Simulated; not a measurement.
# ScGa3 (Pm-3m): settings compared

One crystal, ScGa3, is run at these levels: RPBE, revPBE+D3(BJ); tasks: single point, atomic charges.

Everything below comes from runs of the program. Logs are shortened: lines on timing, memory, paths and dates and some standing lists are left out, and cuts for length are marked.

**1. Starting point**

It takes space group Pm-3m (No. 221, cubic). The conventional cell has a = 4.095 Å, b = 4.095 Å, c = 4.095 Å, α = 90.00°, β = 90.00°, γ = 90.00°. Ga (site symmetry 4/mmm) has 8 Ga at 2.90 Å and 4 Sc at 2.90 Å as nearest neighbours. Sc (site symmetry m-3m) is surrounded by 12 Ga at 2.90 Å.

**2. Single point, RPBE**

Input file input.yaml:

```yaml
crystal:
  lattice:
    - [4.095, 0.0, 0.0]
    - [0.0, 4.095, 0.0]
    - [0.0, 0.0, 4.095]
  atoms:
    - { symbol: Ga, position: [0.5, 0.5, 0.0] }
    - { symbol: Ga, position: [0.5, 0.0, 0.5] }
    - { symbol: Ga, position: [0.0, 0.5, 0.5] }
    - { symbol: Sc, position: [0.0, 0.0, 0.0] }
hamiltonian:
  xc: rpbe
  pseudopotentials: { kind: paw }
kpoints:
  mp_grid: { grid: [7, 7, 7] }
scf:
  occupations: { method: gaussian, width: 0.02 }
output:
  forces: true
  stress: true
  eigenvalues: true
```

Potentials or basis: built-in PAW.

Launch:

```
> dft run input.yaml --threads 2 --pin off --max-ram 5632MiB --backend cpu --events-out ev --progress --plain --runs-dir out
```

What it wrote:

```text
Warning: RAYON_NUM_THREADS=2 ignored (pool sized by the plan → 2); use --threads N
Engine: dft, x86_64-unknown-linux-gnu
Pseudopotentials: kind: paw
Pseudopotential: Ga, paw, valence charge 13, recommended cutoff 420 eV (normal), Ga.paw
Pseudopotential: Sc, paw, valence charge 11, recommended cutoff 420 eV (normal), Sc.paw
Functional definition: RPBE
  parameter kappa = 0.804
  parameter beta = 0.06672455060314922
  exchange = rpbe_x(kappa = kappa, mu = beta*pi^2/3)
  correlation = pbe_c(beta = beta)
Crystal: 4 atoms, lattice volume = 68.669 Å³
Basis set: ecut = 420 eV, 1357 PW (Γ), exchange–correlation on 60×60×60 points (8 copies of the dense FFT grid, shifted against one another)
Bands: 30, of which v1, the nominal top of the filled ones, is band 25 counted from 1 (24 counted from 0)
Symmetry: 48 space group operations
Space group: Pm-3m (ITA 221), of the structure as read, at distance tolerance 4.1e-5 Å
k-points: 20 of 343
Non-local potential: Ga, projectors of the file, l = 0: 2, l = 1: 2, l = 2: 3, l = 3: 1
Non-local potential: Sc, projectors of the file, l = 0: 3, l = 1: 2, l = 2: 3, l = 3: 1
PAW form: soft (Blöchl's): semilocal exchange-correlation on the pseudo side does not see the compensation charge
PAW frozen core: Ga, regenerated for the run's functional, and the local potential with it (the file was generated under x = pbe(κ = 0.804, μ = 0.2195149727645171), c = pbe(β = 0.06672455060314922))
PAW frozen core: Sc, regenerated for the run's functional, and the local potential with it (the file was generated under x = pbe(κ = 0.804, μ = 0.2195149727645171), c = pbe(β = 0.06672455060314922))
PAW one-centre angular grid: Ga, 590 points (default); XC on 64 Gauss nodes
PAW one-centre angular grid: Sc, 590 points (default); XC on 64 Gauss nodes
Initial density: superposition of atomic densities (neutral atoms: chi_scale 0, normalization atom), corrected by the library's trained network
Initial wavefunctions: pseudopotential atomic-orbital guess
Functional: x = rpbe, c = pbe(β = 0.06672455060314922)
SCF iter   1: F=—  HF=-13507.764100 eV  |F-HF|=—  |Δ(HF+E_count)|=         —  Δρ=6.45e-3  dr2=4.32e-2  ethr=1.77e-3  ⟨swp⟩=6.0  Hψ=2229  notcnv=0
preconditioner: auto → Kerker (q_TF=auto, 2.588 Å⁻¹)  [metal: Δε(μ)=0.013 eV  Ē_g=15.933 eV  σ=0.020 eV  W_gap=0.36  n_scr=18 (ndim 8)  ℏωp=31.0 eV  f_vac=0.000  D(μ)=8.72/eV (n_scr^D=122)]
SCF iter   2: F=—  HF=-13507.757970 eV  |F-HF|=—  |Δ(HF+E_count)|=   6.13e-3  Δρ=2.18e-3  dr2=3.71e-3  ethr=8.64e-5  ⟨swp⟩=2.0  Hψ=842  notcnv=0  defer=16
SCF iter   3: F=—  HF=-13507.757620 eV  |F-HF|=—  |Δ(HF+E_count)|=   3.49e-4  Δρ=1.26e-3  dr2=1.10e-3  ethr=7.42e-6  ⟨swp⟩=2.0  Hψ=693  notcnv=0  defer=16
SCF iter   4: F=—  HF=-13507.757580 eV  |F-HF|=—  |Δ(HF+E_count)|=   3.98e-5  Δρ=4.67e-4  dr2=1.63e-4  ethr=2.20e-6  ⟨swp⟩=2.0  Hψ=1147  notcnv=0  defer=16
SCF iter   5: F=—  HF=-13507.757459 eV  |F-HF|=—  |Δ(HF+E_count)|=   1.22e-4  Δρ=1.61e-4  dr2=1.59e-5  ethr=3.27e-7  ⟨swp⟩=2.0  Hψ=1004  notcnv=0  defer=16
SCF iter   6: F=—  HF=-13507.757432 eV  |F-HF|=—  |Δ(HF+E_count)|=   2.64e-5  Δρ=2.84e-5  dr2=4.39e-7  ethr=3.18e-8  ⟨swp⟩=3.0  Hψ=1075  notcnv=0  defer=16
SCF iter   7: F=-13507.757433 eV  HF=-13507.757433 eV  |F-HF|=1.17e-8  |Δ(HF+E_count)|=   1.55e-7  Δρ=6.00e-6  dr2=2.43e-8  ethr=2.00e-10  ⟨swp⟩=6.7  Hψ=2288  notcnv=0
SCF 1 converged in 7 iterations: F = -13507.757433 eV  dr2 = 2.43e-8
SCF converged after 7 iterations
Free energy (F): -13507.757433 eV
Harris-Foulkes:  -13507.757433 eV  (|F-HF|=1.17e-8)
Internal energy: -13507.755203 eV  (E = F + TS)
E sigma→0 (E₀):  -13507.756318 eV
Entropy (-TS):   -0.002230 eV (-0.558 meV/atom)
Fermi energy:    12.002800 eV
--- Per-component energies (eV) ---
  E_band       = -163.010154
  E_kinetic    = 611.309133
  E_local      = -5852.368847  (includes V_loc(G=0)·N_el)
  E_nonlocal   = 1350.701533
  E_hartree    = 2685.601560
  E_xc         = -315.142376
  E_vxc        = -306.674816  (∫ρ·V_xc dr)
  E_paw        = -6937.352561  (= ΣΔE_a)
  E_vpaw       = -1337.175047  (= ΣTr[D̂ρ^β])
  E_aug_tail   = -0.000377  (compensation charges beyond the density's cutoff)
  E_ewald      = -5050.078961
  E_core_change = -0.424307  (= ΣΔE_core)
  E_smearing   = -0.002230  (= −TS)
  E_closure    = 0.000000  (closes the sum)
  Σ components = -13507.757433   (vs F -13507.757433, Δ=0.00e0)
--- Forces (eV/Å), atoms counted from 1 ---
  atom   1  Ga     0.00000000     0.00000000     0.00000000
  atom   2  Ga     0.00000000    -0.00000000    -0.00000000
  atom   3  Ga     0.00000000     0.00000000    -0.00000000
  atom   4  Sc    -0.00000000    -0.00000000     0.00000000
  max |Σ_I F_I| component: 5.51e-29 eV/Å
--- Stress (GPa, compression-positive) ---
        3.569352      -0.000000       0.000000
        0.000000       3.569352      -0.000000
        0.000000      -0.000000       3.569352
  P = ⅓ Tr σ = 3.5694 GPa (35.694 kbar)
--- Band table (eV; the first three rows and the last of 20) ---
  k-point 0: bands = ["-37.4339", "-16.0453", "-16.0453", "-16.0453", "-3.1137", "-3.0917", "-3.0917", "-3.0917", "-2.9649", "-2.9649", "-2.8287", "-2.8287", "-2.8287", "-2.7634", "-2.7634", "-2.6533", "-2.6388", "-2.6388", "-2.6388", "1.0799", "8.8772", "8.8772", "10.0433", "10.0433", "10.0433", "13.7497", "13.7497", "13.7497", "15.0508", "15.5625"]
  k-point 1: bands = ["-37.4337", "-16.0513", "-16.0451", "-16.0451", "-3.0966", "-3.0867", "-3.0726", "-3.0726", "-2.9591", "-2.9492", "-2.8335", "-2.8274", "-2.8274", "-2.7750", "-2.7631", "-2.6640", "-2.6627", "-2.6627", "-2.6388", "1.2689", "7.5411", "9.0347", "10.1075", "10.1075", "11.0782", "13.6009", "13.6009", "13.7693", "14.4253", "15.3909"]
  k-point 2: bands = ["-37.4332", "-16.0648", "-16.0446", "-16.0446", "-3.0745", "-3.0527", "-3.0183", "-3.0183", "-2.9447", "-2.9081", "-2.8448", "-2.8260", "-2.8260", "-2.8086", "-2.7631", "-2.7261", "-2.7261", "-2.6931", "-2.6387", "1.8258", "5.7901", "9.5098", "10.2451", "10.2451", "12.2669", "12.8358", "13.4229", "13.4229", "13.8144", "15.4488"]
  k-point 19: bands = ["-37.4307", "-16.0666", "-16.0661", "-16.0661", "-3.0178", "-3.0022", "-3.0022", "-3.0005", "-2.9366", "-2.9366", "-2.9226", "-2.8335", "-2.8176", "-2.8176", "-2.7896", "-2.7896", "-2.6751", "-2.6751", "-2.6590", "5.5254", "6.4066", "6.4066", "8.0634", "9.1013", "9.1013", "9.2346", "14.5778", "14.5778", "14.7029", "15.6449"]
```

It took 0.89 s on 2 threads of Intel Xeon Platinum 8488C (Sapphire Rapids), shared host; peak memory 0.42 GiB.

What came out:

* Free energy: -13507.7574 eV
* Pressure: 3.6 GPa
* Band gap on the k mesh: none (metal or under the smearing width)

Caveat: the PAW data sets come from PBE, with cores solved anew for the run's functional, which leaves a small shift of forces and pressure.

**3. Atomic charges, revPBE+D3(BJ)**

Edit input.yaml of step 2 so:

```diff
@@ -11,4 +11,5 @@
 hamiltonian:
-  xc: rpbe
+  xc: revpbe
   pseudopotentials: { kind: paw }
+  dispersion: d3bj
 kpoints:
@@ -16,3 +17,3 @@
 scf:
-  occupations: { method: gaussian, width: 0.02 }
+  occupations: { method: methfessel_paxton, width: 0.2 }
 output:
@@ -21 +22,7 @@
   eigenvalues: true
+  bader: true
+  populations: intrinsic
+  write_density: true
+  write_potential: true
+  elf: true
+  volumetric_format: npy
```

Potentials or basis: built-in PAW.

Launch:

```
> dft run input.yaml --threads 2 --pin off --max-ram 5632MiB --backend cpu --events-out ev --progress --plain --runs-dir out
```

What it wrote:

```text
Warning: RAYON_NUM_THREADS=2 ignored (pool sized by the plan → 2); use --threads N
[... 4 set-up lines as earlier in the session ...]
Functional definition: revPBE
  parameter kappa = 1.245
[... 1 set-up line as earlier in the session ...]
  exchange = pbe_x(kappa = kappa, mu = beta*pi^2/3)
[... 1 set-up line as earlier in the session ...]
Crystal: 4 atoms, lattice volume = 68.669 Å³
Basis set: ecut = 420 eV, 1357 PW (Γ), exchange–correlation on 60×60×60 points (8 copies of the dense FFT grid, shifted against one another)
[... 62 lines left out ...]
  k-point 1: bands = ["-37.4484", "-16.0831", "-16.0769", "-16.0769", "-3.1236", "-3.1119", "-3.0977", "-3.0977", "-2.9813", "-2.9714", "-2.8558", "-2.8498", "-2.8498", "-2.8008", "-2.7889", "-2.6876", "-2.6876", "-2.6858", "-2.6636", "1.2349", "7.5054", "8.9949", "10.0766", "10.0766", "11.0428", "13.5595", "13.5595", "13.7251", "14.3790", "15.3481"]
  k-point 2: bands = ["-37.4479", "-16.0966", "-16.0764", "-16.0764", "-3.0998", "-3.0795", "-3.0432", "-3.0432", "-2.9670", "-2.9302", "-2.8671", "-2.8485", "-2.8485", "-2.8344", "-2.7889", "-2.7510", "-2.7510", "-2.7149", "-2.6635", "1.7916", "5.7556", "9.4698", "10.2126", "10.2126", "12.2287", "12.7928", "13.3873", "13.3873", "13.7698", "15.4027"]
  k-point 19: bands = ["-37.4454", "-16.0984", "-16.0979", "-16.0979", "-3.0436", "-3.0280", "-3.0280", "-3.0229", "-2.9602", "-2.9602", "-2.9462", "-2.8593", "-2.8433", "-2.8433", "-2.8116", "-2.8116", "-2.6985", "-2.6985", "-2.6824", "5.4879", "6.3676", "6.3676", "8.0296", "9.0762", "9.0762", "9.2049", "14.5274", "14.5274", "14.6669", "15.5951"]
--- intrinsic populations: 4 sites ---
  site symbol       q [e]
     0     Ga     13.2134
     1     Ga     13.2134
     2     Ga     13.2134
     3     Sc     10.3597
  spilling = 0.000000 (of n_electrons = 50.000000)
--- Bader charges: 4 sites ---
  site symbol  charge [e]  shift [e]
     0     Ga     -0.4437     0.0001
     1     Ga     -0.4437     0.0001
     2     Ga     -0.4437     0.0001
     3     Sc      1.3310     0.0002
  estimated error of the sums over rays = 2.0e-4 e
```

bader_charges.tsv:

```text
# site	symbol	x_ang	y_ang	z_ang	partial_charge_e	electrons	volume_ang3	relative_density_drop	shared_charge_e	partial_wave_shift_e
# quadrature_error_electrons = 2.0e-4
0	Ga	2.0475	2.0475	0.0000	-0.44365	31.44365	19.02	-	-0.44365	0.00006
1	Ga	2.0475	0.0000	2.0475	-0.44365	31.44365	19.02	-	-0.44365	0.00006
2	Ga	0.0000	2.0475	2.0475	-0.44365	31.44365	19.02	-	-0.44365	0.00006
3	Sc	0.0000	0.0000	0.0000	1.33096	19.66904	11.60	-	1.33096	0.00018
```

Run time: 6.8 s. Hardware: 2 threads of Intel Xeon Platinum 8488C (Sapphire Rapids), shared host; peak memory 0.44 GiB.

What came out:

```yaml
Free_energy: -13504.6405 eV
Pressure: -3.8 GPa
Band_gap_on_the_k_mesh: none (metal or under the smearing width)
Bader_charges: Ga -0.44; Sc +1.33 e
```

Levels at points of the mesh, in eV from the Fermi level:
| k point | band 22 | band 23 | band 24 | band 25 | band 26 | band 27 | band 28 | band 29 |
| --- | --- | --- | --- | --- | --- | --- | --- | --- |
| (0.00, 0.00, 0.00) | -3.11 | -1.94 | -1.94 | -1.94 | 1.76 | 1.76 | 1.76 | 3.07 |

Caveat: pairwise dispersion overbinds metals, which lowers pressure and volume; the PAW data sets come from PBE, with cores solved anew for the run's functional, which leaves a small shift of forces and pressure.
